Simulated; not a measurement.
# LuC2 (Immm): a series of runs

Runs on LuC2. Level: HSE06 form with a typed share of exact exchange. Tasks: single point.

All numbers are computed with an electronic-structure code; they aren't measurements. Logs are shortened: lines on timing, memory, paths and dates and some standing lists are left out, and cuts for length are marked.

**1. The crystal as given**

The structure is orthorhombic, space group Immm (No. 71). Conventional cell: a = 3.556 Å, b = 4.674 Å, c = 4.863 Å, α = 90.00°, β = 90.00°, γ = 90.00°. Around Lu (site symmetry mmm) lie 8 C at 2.45 to 2.52 Å. C (site symmetry m2m) has 1 C at 1.31 Å as nearest neighbours.

The cell comes from a database or a generator and needn't be the stable form of this composition.

**2. Single point, HSE06 form with a typed share of exact exchange**

Input file input.yaml:

```yaml
crystal:
  lattice:
    - [-1.7780461642, 2.3367538595, 2.431506]
    - [1.7780461642, -2.3367538595, 2.431506]
    - [1.7780461642, 2.3367538595, -2.431506]
  atoms:
    - { symbol: Lu, position: [0.0, 0.0, 0.0] }
    - { symbol: C, position: [0.359785, 0.5, 0.859785] }
    - { symbol: C, position: [0.640215, 0.5, 0.140215] }
hamiltonian:
  xc: { exchange: pbe, correlation: pbe, exx: { coeff: 0.25, omega: 0.2 } }
  pseudopotentials: { kind: paw }
kpoints:
  mp_grid: { grid: [5, 5, 5] }
scf:
  occupations: { method: fermi_dirac, width: 0.05 }
output:
  forces: true
  stress: true
  eigenvalues: true
```

Potentials or basis: built-in PAW.

Run with:

```
$ dft run input.yaml --threads 2 --pin off --max-ram 5632MiB --backend cpu --events-out ev --progress --plain --runs-dir out
```

Standard output:

```text
Warning: output.stress: scf.convergence.dr2_threshold = 1e-7 eV (the SCF's general default) is looser than the 3e-10 eV advised for a printed stress (1e-10 eV for each atom of the cell: 3). What an SCF threshold leaves in a stress goes as its square root, and in the free energy as the threshold itself, and one threshold admits the most on a small cell: of the crystals measured, under no hybrid functional and no lock of the moments, on runs that ended without the residual-converged pass, on stresses that held no estimate of that error, the worst erred by over 100 MPa in a component at 1e-7 eV an atom and by under 5 at 1e-10. Set scf.convergence.dr2_threshold to 3e-10 eV or tighter. The threshold is an SCF's pass mark: one that does not reach it within its budget of iterations ends unconverged, or closes short of it on a stop that the run arms, and scf.convergence.dr2_threshold's page says what that costs each kind of run
Warning: output.stress: scf.exx.energy_threshold = 1e-6 eV is looser than the 3e-8 eV advised for a stress under a hybrid functional (1e-8 eV for each atom of the cell: 3). Every SCF of the exchange loop can meet its threshold on dr2 while the loop round them stops early: no threshold on dr2 bounds what that leaves in the stress. Set scf.exx.energy_threshold to 3e-8 eV or tighter. The threshold is the loop's pass mark: a loop that does not reach it within its budget of cycles ends unconverged, and scf.exx.energy_threshold's page has the law
Warning: RAYON_NUM_THREADS=2 ignored (pool sized by the plan → 2); use --threads N
Engine: dft, aarch64-unknown-linux-gnu
Pseudopotentials: kind: paw
Pseudopotential: Lu, paw, valence charge 25, recommended cutoff 420 eV (normal), Lu.paw
Pseudopotential: C, paw, valence charge 4, recommended cutoff 420 eV (normal), C.paw
Functional definition: unnamed
  parameter a_1 = 0.25
  parameter omega_1 = 0.2/angstrom
  exchange = pbe_x + (-a_1)*pbe_x_sr(omega_1) + a_1*exact_x_sr(omega_1)
  correlation = pbe_c
Crystal: 3 atoms, lattice volume = 40.410 Å³
Basis set: ecut = 420 eV, 807 PW (Γ), exchange–correlation on 54×54×54 points (8 copies of the dense FFT grid, shifted against one another)
Bands: 21, of which v1, the nominal top of the filled ones, is band 17 counted from 1 (16 counted from 0)
Symmetry: 8 space group operations
Space group: Immm (ITA 71), of the structure as read, at distance tolerance 3.4e-5 Å
k-points: 27 of 125
Non-local potential: Lu, projectors of the file, l = 0: 3, l = 1: 2, l = 2: 2, l = 3: 3
Non-local potential: C, projectors of the file, l = 0: 2, l = 1: 2, l = 2: 1
PAW form: soft (Blöchl's): semilocal exchange-correlation on the pseudo side does not see the compensation charge
PAW frozen core: Lu, regenerated for the run's functional, and the local potential with it (the file was generated under x = pbe(κ = 0.804, μ = 0.2195149727645171), c = pbe(β = 0.06672455060314922))
PAW frozen core: C, regenerated for the run's functional, and the local potential with it (the file was generated under x = pbe(κ = 0.804, μ = 0.2195149727645171), c = pbe(β = 0.06672455060314922))
PAW one-centre angular grid: Lu, 590 points (default); XC on 96 Gauss nodes
PAW one-centre angular grid: C, 110 points (default); XC on 64 Gauss nodes
Initial density: superposition of atomic densities (neutral atoms: chi_scale 0, normalization atom), corrected by the library's trained network
Initial wavefunctions: pseudopotential atomic-orbital guess
Functional: x = pbe(κ = 0.804, μ = 0.2195149727645171), c = pbe(β = 0.06672455060314922), warm-up for x = pbe(κ = 0.804, μ = 0.2195149727645171) + 0.25 (exact − pbe) at short range (hse, ω = 0.2 Å⁻¹), c = pbe(β = 0.06672455060314922)
SCF iter   1: F=—  HF=-15234.539041 eV  |F-HF|=—  |Δ(HF+E_count)|=         —  Δρ=4.58e-3  dr2=7.64e-3  ethr=1.77e-3  ⟨swp⟩=5.6  Hψ=2485  notcnv=0
preconditioner: auto → none  [insulator: Δε(μ)=0.269 eV  Ē_g=13.212 eV  σ=0.050 eV  W_gap=0.77  n_scr=14 (ndim 8)  ℏωp=32.5 eV  f_vac=0.001  D(μ)=0.77/eV (n_scr^D=0)]
SCF iter   2: F=—  HF=-15234.538656 eV  |F-HF|=—  |Δ(HF+E_count)|=   3.85e-4  Δρ=1.75e-3  dr2=8.61e-4  ethr=2.31e-5  ⟨swp⟩=3.6  Hψ=1570  notcnv=0  defer=2
SCF iter   3: F=—  HF=-15234.538886 eV  |F-HF|=—  |Δ(HF+E_count)|=   2.30e-4  Δρ=8.37e-4  dr2=1.76e-4  ethr=2.61e-6  ⟨swp⟩=4.0  Hψ=1655  notcnv=0  defer=1
iter 4 solved again at ethr=2.66e-8 eV; its pass at ethr=5.33e-7 eV (dr2=8.79e-6 eV) is discarded
SCF iter   4: F=—  HF=-15234.538925 eV  |F-HF|=—  |Δ(HF+E_count)|=   3.94e-5  Δρ=2.42e-4  dr2=8.81e-6  ethr=2.66e-8  ⟨swp⟩=2.2  Hψ=2631  notcnv=0
SCF iter   5: F=—  HF=-15234.538948 eV  |F-HF|=—  |Δ(HF+E_count)|=   2.30e-5  Δρ=6.26e-5  dr2=5.63e-7  ethr=2.66e-8  ⟨swp⟩=3.0  Hψ=1353  notcnv=0
SCF iter   6: F=—  HF=-15234.538950 eV  |F-HF|=—  |Δ(HF+E_count)|=   1.60e-6  Δρ=5.52e-6  dr2=1.06e-8  ethr=1.71e-9  ⟨swp⟩=3.2  Hψ=1214  notcnv=0
SCF iter   7: F=—  HF=-15234.538950 eV  |F-HF|=—  |Δ(HF+E_count)|=   9.50e-9  Δρ=1.95e-6  dr2=7.46e-10  ethr=3.22e-11  ⟨swp⟩=4.7  Hψ=1659  notcnv=0
SCF iter   8: F=-15234.538950 eV  HF=-15234.538950 eV  |F-HF|=1.02e-10  |Δ(HF+E_count)|=  9.64e-11  Δρ=2.88e-7  dr2=2.70e-11  ethr=2.26e-12  ⟨swp⟩=4.0  Hψ=1582  notcnv=0
SCF 1 converged in 8 iterations: F = -15234.538950 eV  dr2 = 2.70e-11
Initial density: handed on by an earlier stage of this run
Initial wavefunctions: those handed on with the density
Functional: x = pbe(κ = 0.804, μ = 0.2195149727645171) + 0.25 (exact − pbe) at short range (hse, ω = 0.2 Å⁻¹), c = pbe(β = 0.06672455060314922)
[... 20 lines left out ...]
SCF iter   2: F=—  HF=-15234.280919 eV  |F-HF|=—  |Δ(HF+E_count)|=   5.26e-6  Δρ=6.06e-5  dr2=2.76e-6  ethr=9.58e-9  ⟨swp⟩=4.1  Hψ=1919  notcnv=0
SCF iter   3: F=—  HF=-15234.280920 eV  |F-HF|=—  |Δ(HF+E_count)|=   3.24e-8  Δρ=4.17e-5  dr2=1.50e-6  ethr=5.64e-9  ⟨swp⟩=4.0  Hψ=1702  notcnv=0
SCF iter   4: F=—  HF=-15234.280919 eV  |F-HF|=—  |Δ(HF+E_count)|=   4.41e-7  Δρ=2.80e-5  dr2=1.12e-6  ethr=2.11e-9  ⟨swp⟩=2.0  Hψ=1034  notcnv=0
SCF iter   5: F=—  HF=-15234.280922 eV  |F-HF|=—  |Δ(HF+E_count)|=   2.56e-6  Δρ=1.94e-5  dr2=1.72e-7  ethr=9.53e-10  ⟨swp⟩=4.0  Hψ=1634  notcnv=0  defer=1
SCF iter   6: F=—  HF=-15234.280922 eV  |F-HF|=—  |Δ(HF+E_count)|=   1.64e-7  Δρ=1.32e-5  dr2=5.88e-8  ethr=3.50e-10  ⟨swp⟩=3.3  Hψ=1212  notcnv=0  defer=2
SCF iter   7: F=—  HF=-15234.280922 eV  |F-HF|=—  |Δ(HF+E_count)|=   5.03e-9  Δρ=7.39e-6  dr2=2.49e-8  ethr=1.65e-10  ⟨swp⟩=3.4  Hψ=1241  notcnv=0  defer=4
SCF iter   8: F=—  HF=-15234.280922 eV  |F-HF|=—  |Δ(HF+E_count)|=   1.76e-8  Δρ=7.40e-7  dr2=4.65e-10  ethr=7.53e-11  ⟨swp⟩=3.8  Hψ=1471  notcnv=0  defer=2
SCF iter   9: F=-15234.280922 eV  HF=-15234.280922 eV  |F-HF|=6.38e-10  |Δ(HF+E_count)|=  9.84e-10  Δρ=9.57e-7  dr2=4.28e-10  ethr=1.00e-12  ⟨swp⟩=4.2  Hψ=1838  notcnv=0
SCF 3 converged in 9 iterations: F = -15234.280922 eV  dr2 = 4.28e-10
  Residual-converged pass: ⟨swp⟩=3.0  Hψ=1104  notcnv=0  max |occ|·‖R‖ = 2.7e-7 eV (tolerance 2.7e-7 eV)  dr2=4.27e-10  dr2_onsite=3.65e-10  max |Δocc| = 9.8e-14
hybrid outer 2: dexx = +4.106e-6 eV, tail = 1.84e-7 eV, Δε = 1.02e-2 eV (about 5.23e-4 eV left of the loop's levels), ΔF = 9.83e-3 eV/Å (tail 2.27e-3)
Exchange kernel: α = 0.2500, screened, ω = 0.2000 Å⁻¹, Wigner–Seitz truncation, v(0) = 1123.5394 eV·Å³, q-mesh 5×5×5, nearest image of the exchange supercell L = 17.78 Å, pair-density grid 18×18×18, without the augmentation charges, whose exchange is taken in its separable form by FFT convolution over the k-point mesh (sized by the pseudopotential files, 24×20×25 at the most), smooth part of the exact exchange by density-matrix convolution
Frozen-core exchange: fock
SCF iter   1: F=—  HF=-15234.280922 eV  |F-HF|=—  |Δ(HF+E_count)|=         —  Δρ=2.86e-6  dr2=2.78e-9  ethr=2.79e-9  ⟨swp⟩=5.3  Hψ=1247  notcnv=0
preconditioner: auto → none  [insulator: Δε(μ)=0.121 eV  Ē_g=15.892 eV  σ=0.050 eV  W_gap=0.51  n_scr=14 (ndim 8)  ℏωp=32.5 eV  f_vac=0.001  D(μ)=0.96/eV (n_scr^D=4)]
SCF iter   2: F=—  HF=-15234.280922 eV  |F-HF|=—  |Δ(HF+E_count)|=   5.57e-9  Δρ=2.40e-6  dr2=1.71e-9  ethr=5.58e-12  ⟨swp⟩=4.2  Hψ=1898  notcnv=0  defer=1
SCF iter   3: F=-15234.280922 eV  HF=-15234.280922 eV  |F-HF|=2.18e-10  |Δ(HF+E_count)|=  5.82e-11  Δρ=1.10e-6  dr2=2.60e-10  ethr=4.83e-12  ⟨swp⟩=3.2  Hψ=1274  notcnv=0  defer=1
SCF 4 converged in 3 iterations: F = -15234.280922 eV  dr2 = 2.60e-10
  Residual-converged pass: ⟨swp⟩=4.0  Hψ=1788  notcnv=0  max |occ|·‖R‖ = 2.2e-7 eV (tolerance 2.7e-7 eV)  dr2=2.69e-10  dr2_onsite=1.36e-10  max |Δocc| = 5.0e-13
hybrid outer 3: dexx = +6.323e-9 eV, tail = 9.91e-10 eV, Δε = 2.14e-4 eV (about 3.38e-5 eV left of the loop's levels), ΔF = 4.77e-4 eV/Å (tail 1.46e-4)
hybrid SCF converged: 3 outer / 20 inner (+8 warm-up), last move |dexx| = 6.32e-9 eV, tail = 9.91e-10 eV
Stability not checked: this state was not tested for a lower state beside it, because the functional holds exact exchange (a hybrid, or Hartree-Fock), whose exchange loop this test does not read (fock_operator; see scf.lower_state_search)
Free energy (F): -15234.280922 eV
Frozen-core exchange: fock
Harris-Foulkes:  -15234.280922 eV  (|F-HF|=2.18e-10)
Internal energy: -15234.273027 eV  (E = F + TS)
E sigma→0 (E₀):  -15234.276975 eV
Entropy (-TS):   -0.007895 eV (-2.632 meV/atom)
Fermi energy:    13.829036 eV
--- Per-component energies (eV) ---
  E_band       = -40.287691
  E_kinetic    = 591.346306
  E_local      = -7022.850678  (includes V_loc(G=0)·N_el)
  E_nonlocal   = 618.129652
  E_hartree    = 2935.474978
  E_xc         = -250.783371
  E_vxc        = -298.766668  (∫ρ·V_xc dr)
  E_exx        = -124.261370  (= α·E_x^exact, valence–valence)
  E_paw        = -7499.584516  (= ΣΔE_a)
  E_vpaw       = 449.426912  (= ΣTr[D̂ρ^β])
  E_aug_tail   = 0.000055  (compensation charges beyond the density's cutoff)
  E_ewald      = -4483.392159
  E_core_change = 1.648075  (= ΣΔE_core)
  E_smearing   = -0.007895  (= −TS)
  E_closure    = 0.000001  (closes the sum)
  Σ components = -15234.280922   (vs F -15234.280922, Δ=0.00e0)
--- Forces (eV/Å), atoms counted from 1 ---
  atom   1  Lu     0.00000000     0.00000000     0.00000000
  atom   2  C      0.00000000     1.35303518     0.00000000
  atom   3  C      0.00000000    -1.35303518     0.00000000
  max |Σ_I F_I| component: 0.00e0 eV/Å
--- Stress (GPa, compression-positive) ---
        1.955803       0.000000       0.000000
        0.000000      -7.803620       0.000000
        0.000000       0.000000      -0.283158
  P = ⅓ Tr σ = -2.0437 GPa (-20.437 kbar)
--- Band table (eV; the first three rows and the last of 27) ---
  k-point 0: bands = ["-45.8070", "-15.1962", "-15.1434", "-15.1000", "-4.3632", "5.2004", "5.5683", "5.5732", "5.6483", "5.6596", "5.6982", "5.7050", "6.1321", "7.5004", "9.9940", "10.1196", "10.7889", "12.9749", "16.6412", "16.7196", "18.6437"]
  k-point 1: bands = ["-45.8015", "-15.2567", "-15.1832", "-15.1719", "-4.0621", "4.8215", "5.5827", "5.5920", "5.6190", "5.6575", "5.6737", "5.6880", "5.8588", "7.8383", "9.2727", "9.3119", "11.6150", "14.6394", "16.5443", "17.7129", "19.1389"]
  k-point 2: bands = ["-45.7925", "-15.4411", "-15.2173", "-15.2165", "-3.7487", "4.9122", "5.6067", "5.6296", "5.6337", "5.6624", "5.6776", "5.6855", "5.8089", "7.9889", "8.6091", "9.0293", "11.4440", "14.1510", "18.3498", "19.2921", "19.7372"]
  k-point 26: bands = ["-45.7908", "-15.3682", "-15.3324", "-15.2812", "-3.5802", "4.8346", "5.5823", "5.6574", "5.6601", "5.6722", "5.6786", "5.6953", "5.8993", "7.5771", "7.7759", "8.2536", "15.8056", "16.2565", "16.5608", "18.3017", "20.2764"]
```

Run time: 23 s. Hardware: 2 threads of Arm Neoverse V2, shared host; peak memory 1 GiB.

Results:

| Item | Value |
| --- | --- |
| Free energy | -15234.2809 eV |
| Pressure | -2.0 GPa |
| Largest force | 1.353 eV/Å |
| Band gap on the k mesh | none (metal or under the smearing width) |

Forces on the atoms (eV/Å):
```
Lu   0.000  0.000  0.000
C    0.000  1.353  0.000
C    0.000 -1.353  0.000
```

Caveat: the k mesh is coarse (spacing up to 0.44 Å⁻¹), so the values aren't converged, least of all with exact exchange; the PAW data sets come from PBE, with cores solved anew for the run's functional, which leaves a small shift of forces and pressure; forces of over 1 eV/Å show positions far from the minimum, so gaps and moduli don't describe the material at rest; the thresholds are loose for stress. The run has no spin-orbit coupling, so splittings on Lu are missing.

**3. Single point, HSE06 form with a typed share of exact exchange**

input.yaml: that of step 2 with these lines changed.

```diff
@@ -10,3 +10,3 @@
 hamiltonian:
-  xc: { exchange: pbe, correlation: pbe, exx: { coeff: 0.25, omega: 0.2 } }
+  xc: { exchange: pbe, correlation: pbe, exx: { coeff: 0.3, omega: 0.2 } }
   pseudopotentials: { kind: paw }
```

Potentials or basis: built-in PAW.

Run with:

```
$ dft run input.yaml --threads 2 --pin off --max-ram 5632MiB --backend cpu --events-out ev --progress --plain --runs-dir out
```

Standard output:

```text
Warning: output.stress: scf.convergence.dr2_threshold = 1e-7 eV (the SCF's general default) is looser than the 3e-10 eV advised for a printed stress (1e-10 eV for each atom of the cell: 3). What an SCF threshold leaves in a stress goes as its square root, and in the free energy as the threshold itself, and one threshold admits the most on a small cell: of the crystals measured, under no hybrid functional and no lock of the moments, on runs that ended without the residual-converged pass, on stresses that held no estimate of that error, the worst erred by over 100 MPa in a component at 1e-7 eV an atom and by under 5 at 1e-10. Set scf.convergence.dr2_threshold to 3e-10 eV or tighter. The threshold is an SCF's pass mark: one that does not reach it within its budget of iterations ends unconverged, or closes short of it on a stop that the run arms, and scf.convergence.dr2_threshold's page says what that costs each kind of run
Warning: output.stress: scf.exx.energy_threshold = 1e-6 eV is looser than the 3e-8 eV advised for a stress under a hybrid functional (1e-8 eV for each atom of the cell: 3). Every SCF of the exchange loop can meet its threshold on dr2 while the loop round them stops early: no threshold on dr2 bounds what that leaves in the stress. Set scf.exx.energy_threshold to 3e-8 eV or tighter. The threshold is the loop's pass mark: a loop that does not reach it within its budget of cycles ends unconverged, and scf.exx.energy_threshold's page has the law
Warning: RAYON_NUM_THREADS=2 ignored (pool sized by the plan → 2); use --threads N
[... 5 set-up lines as earlier in the session ...]
  parameter a_1 = 0.3
[... 3 set-up lines as earlier in the session ...]
Crystal: 3 atoms, lattice volume = 40.410 Å³
Basis set: ecut = 420 eV, 807 PW (Γ), exchange–correlation on 54×54×54 points (8 copies of the dense FFT grid, shifted against one another)
Bands: 21, of which v1, the nominal top of the filled ones, is band 17 counted from 1 (16 counted from 0)
[... 2 set-up lines as earlier in the session ...]
k-points: 27 of 125
[... 9 set-up lines as earlier in the session ...]
Functional: x = pbe(κ = 0.804, μ = 0.2195149727645171), c = pbe(β = 0.06672455060314922), warm-up for x = pbe(κ = 0.804, μ = 0.2195149727645171) + 0.3 (exact − pbe) at short range (hse, ω = 0.2 Å⁻¹), c = pbe(β = 0.06672455060314922)
[... 57 lines left out ...]
Free energy (F): -15234.265403 eV
Frozen-core exchange: fock
Harris-Foulkes:  -15234.265403 eV  (|F-HF|=4.11e-10)
Internal energy: -15234.256635 eV  (E = F + TS)
E sigma→0 (E₀):  -15234.261019 eV
Entropy (-TS):   -0.008768 eV (-2.923 meV/atom)
Fermi energy:    13.869856 eV
--- Per-component energies (eV) ---
  E_band       = -54.784548
  E_kinetic    = 590.476213
  E_local      = -7022.447368  (includes V_loc(G=0)·N_el)
  E_nonlocal   = 615.652038
  E_hartree    = 2935.866044
  E_xc         = -238.035067
  E_vxc        = -282.998530  (∫ρ·V_xc dr)
  E_exx        = -149.221711  (= α·E_x^exact, valence–valence)
  E_paw        = -7485.118990  (= ΣΔE_a)
  E_vpaw       = 471.244701  (= ΣTr[D̂ρ^β])
  E_aug_tail   = 0.000055  (compensation charges beyond the density's cutoff)
  E_ewald      = -4483.392159
  E_core_change = 1.964310  (= ΣΔE_core)
  E_smearing   = -0.008768  (= −TS)
  E_closure    = 0.000000  (closes the sum)
  Σ components = -15234.265403   (vs F -15234.265403, Δ=1.82e-12)
--- Forces (eV/Å), atoms counted from 1 ---
  atom   1  Lu     0.00000000     0.00000000     0.00000000
  atom   2  C      0.00000000     1.56774431     0.00000000
  atom   3  C      0.00000000    -1.56774431     0.00000000
  max |Σ_I F_I| component: 2.22e-16 eV/Å
--- Stress (GPa, compression-positive) ---
        2.221666       0.000000       0.000000
        0.000000      -9.041670       0.000000
        0.000000       0.000000      -0.499080
  P = ⅓ Tr σ = -2.4397 GPa (-24.397 kbar)
--- Band table (eV; the first three rows and the last of 27) ---
  k-point 0: bands = ["-46.4467", "-15.5755", "-15.5196", "-15.4747", "-4.7979", "4.6624", "4.9734", "4.9786", "5.0448", "5.0559", "5.0931", "5.1000", "5.8935", "7.2046", "9.8400", "9.9934", "10.7105", "13.0331", "16.7648", "16.8358", "18.7900"]
  k-point 1: bands = ["-46.4409", "-15.6376", "-15.5609", "-15.5494", "-4.4913", "4.4395", "4.9886", "4.9967", "5.0268", "5.0536", "5.0699", "5.0839", "5.3899", "7.6050", "9.1244", "9.1503", "11.5511", "14.7279", "16.6469", "17.8559", "19.2947"]
  k-point 2: bands = ["-46.4315", "-15.8274", "-15.5968", "-15.5957", "-4.1742", "4.5336", "5.0118", "5.0269", "5.0324", "5.0582", "5.0779", "5.0807", "5.3338", "7.7795", "8.4313", "8.8547", "11.3864", "14.2474", "18.4948", "19.4502", "19.9075"]
  k-point 26: bands = ["-46.4297", "-15.7540", "-15.7169", "-15.6620", "-4.0025", "4.4629", "4.9887", "5.0537", "5.0580", "5.0697", "5.0739", "5.0923", "5.3987", "7.3810", "7.5728", "8.0818", "15.9364", "16.3648", "16.6550", "18.4346", "20.4415"]
```

Run time: 24 s. Hardware: 2 threads of Arm Neoverse V2, shared host; peak memory 1 GiB.

Results:

| Property | Result |
| --- | --- |
| Free energy | -15234.2654 eV |
| Pressure | -2.4 GPa |
| Largest force | 1.568 eV/Å |
| Band gap on the k mesh | none (metal or under the smearing width) |

Forces in eV/Å, atoms in the order of the input:
```
Lu   0.000  0.000  0.000
C    0.000  1.568  0.000
C    0.000 -1.568  0.000
```

Stress tensor (GPa, compression positive):
```
 2.22  0.00  0.00
 0.00 -9.04  0.00
 0.00  0.00 -0.50
```

Caveat: the k mesh is coarse (spacing up to 0.44 Å⁻¹), so the values aren't converged, least of all with exact exchange; the PAW data sets come from PBE, with cores solved anew for the run's functional, which leaves a small shift of forces and pressure; forces of over 1 eV/Å show positions far from the minimum, so gaps and moduli don't describe the material at rest; the thresholds are loose for stress. The run has no spin-orbit coupling, so splittings on Lu are missing.

**4. Single point, HSE06 form with a typed share of exact exchange**

input.yaml: that of step 3 with these lines changed.

```diff
@@ -10,3 +10,3 @@
 hamiltonian:
-  xc: { exchange: pbe, correlation: pbe, exx: { coeff: 0.3, omega: 0.2 } }
+  xc: { exchange: pbe, correlation: pbe, exx: { coeff: 0.4, omega: 0.2 } }
   pseudopotentials: { kind: paw }
@@ -20 +20,5 @@
   eigenvalues: true
+  write_density: true
+  write_potential: true
+  elf: true
+  volumetric_format: npy
```

Run with:

```
$ dft run input.yaml --threads 2 --pin off --max-ram 5632MiB --backend cpu --events-out ev --progress --plain --runs-dir out
```

Run time: 25 s. Hardware: 2 threads of Arm Neoverse V2, shared host; peak memory 1 GiB.

It converged, with:

```
Free energy            : -15234.2693 eV
Pressure               : -3.2 GPa
Largest force          : 1.956 eV/Å
Band gap on the k mesh : none (metal or under the smearing width)
```

Forces in eV/Å, atoms in the order of the input:
```
Lu   0.000  0.000  0.000
C    0.000  1.956  0.000
C    0.000 -1.956  0.000
```

Stress tensor (GPa, compression positive):
```
  2.41   0.00   0.00
  0.00 -11.31   0.00
  0.00   0.00  -0.76
```

Levels at points of the mesh, in eV from the Fermi level:
```
           k point  band 14  band 15  band 16  band 17  band 18  band 19
(0.00, 0.00, 0.00)    -7.32    -4.43    -4.22    -3.45    -0.81     3.04
```

Caveat: the k mesh is coarse (spacing up to 0.44 Å⁻¹), so the values aren't converged, least of all with exact exchange; the PAW data sets come from PBE, with cores solved anew for the run's functional, which leaves a small shift of forces and pressure; forces of over 1 eV/Å show positions far from the minimum, so gaps and moduli don't describe the material at rest; the thresholds are loose for stress. Spin-orbit coupling is left out, which matters for the levels of Lu.

(Part 1 of 2 ends here.)
